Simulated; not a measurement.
# Exact exchange in CdCl$_{2}$: computed gaps and pressures at one geometry

```
Cd Cl
1.0
     1.92730    1.11273    5.81578
    -1.92730    1.11273    5.81578
     0.00000   -2.22545    5.81578
Cd Cl
1 2
Cartesian
  0.0000 0.0000 0.0000
  0.0000 0.0000 13.0707
  0.0000 0.0000 4.3766
```

All runs: unnamed code, plane waves and PAW, scalar-relativistic (no spin–orbit coupling), 4×4×4 k-mesh, Gaussian smearing of 0.05 eV, no spin polarisation. Semilocal reference PBE: gap 3.45 eV, pressure 1.8 GPa. The hybrids carry no U.

Problem. Order these functionals by the gap that they give, smallest first.
A. HSE06-type hybrid with an exact-exchange fraction of 0.15 and a screening parameter of 0.1 Å⁻¹
B. revPBE0
C. HSE06-type hybrid with an exact-exchange fraction of 0.35 and a screening parameter of 0.5 Å⁻¹
D. PBE0-type hybrid with an exact-exchange fraction of 0.15
E. HSE06-type hybrid with an exact-exchange fraction of 0.35
F. PBE0-type hybrid with an exact-exchange fraction taken as 1/ε∞
G. r2SCAN0-type hybrid with an exact-exchange fraction taken as 1/ε∞
H. LC-wPBE

Solution. A (4.48 eV), C (4.54 eV), D (4.70 eV), E (5.43 eV), B (5.71 eV), F (5.89 eV), G (6.38 eV), H (10.27 eV).

Problem. What are the full results?

Solution. 
```json
{"functional": "HSE06-type hybrid with an exact-exchange fraction of 0.15 and a screening parameter of 0.1 Å⁻¹", "gap": "4.48 eV", "pressure (GPa)": "1.0", "cutoff (eV)": "420", "core-seconds": "66"}
{"functional": "HSE06-type hybrid with an exact-exchange fraction of 0.35 and a screening parameter of 0.5 Å⁻¹", "gap": "4.54 eV", "pressure (GPa)": "0.6", "cutoff (eV)": "420", "core-seconds": "76"}
{"functional": "PBE0-type hybrid with an exact-exchange fraction of 0.15", "gap": "4.70 eV", "pressure (GPa)": "1.0", "cutoff (eV)": "420", "core-seconds": "69"}
{"functional": "HSE06-type hybrid with an exact-exchange fraction of 0.35", "gap": "5.43 eV", "pressure (GPa)": "0.2", "cutoff (eV)": "420", "core-seconds": "76"}
{"functional": "revPBE0", "gap": "5.71 eV", "pressure (GPa)": "1.9", "cutoff (eV)": "420", "core-seconds": "67"}
{"functional": "PBE0-type hybrid with an exact-exchange fraction taken as 1/ε∞", "gap": "5.89 eV", "pressure (GPa)": "0.3", "cutoff (eV)": "420", "core-seconds": "150"}
{"functional": "r2SCAN0-type hybrid with an exact-exchange fraction taken as 1/ε∞", "gap": "6.38 eV", "pressure (GPa)": "-0.5", "cutoff (eV)": "500", "core-seconds": "380"}
{"functional": "LC-wPBE", "gap": "10.27 eV", "pressure (GPa)": "-1.0", "cutoff (eV)": "420", "core-seconds": "92"}
```

In the PBE0 form the gap grows almost linearly with the exact-exchange fraction, by 0.85 eV for each tenth. The dielectric-dependent PBE0 form takes the fraction 0.287 = 1/ε∞, that is ε∞ = 3.5. On shared hosts the hybrid runs at the reference's cutoff took roughly 22 to 50 times the core time of the semilocal one on the same mesh, with some more bands.

Caveats: core times come from shared hosts and scatter; functionals with much or all of the long-range exchange (Hartree–Fock, LC-wPBE, CAM-B3LYP) overshoot the gaps of most solids, bar the widest; gaps are read on a coarse mesh; stress loosely converged.

The gap of CdCl₂ depends on the range of exact exchange as well as its amount: at the same fraction of 0.35, stronger screening lowers it from 5.43 to 4.54 eV. The valence band edge is mainly Cl 3p and the conduction band edge largely Cd 5s, so nonlocal exchange pulls the filled anion states down relative to the empty cation states. In a solid, the electrons screen the long-range part of this exchange, which the dielectric-dependent fraction mimics on average. LC-wPBE leaves that part unscreened, hence its isolated 10.27 eV.

The higher gap of the r2SCAN0 form compared with its PBE0 counterpart can't be credited to the meta-GGA part alone, since its self-chosen fraction may differ too. Pressure doesn't simply follow the gap: revPBE0 breaks any such pattern, probably because revPBE exchange is more repulsive and favours larger volumes. For a layered crystal, a single pressure also can't tell strain within the layers from strain between them.

Hardware for the timed runs behind this: 4 threads of Arm Neoverse N1. The machines were shared with other jobs. The program was a development build.
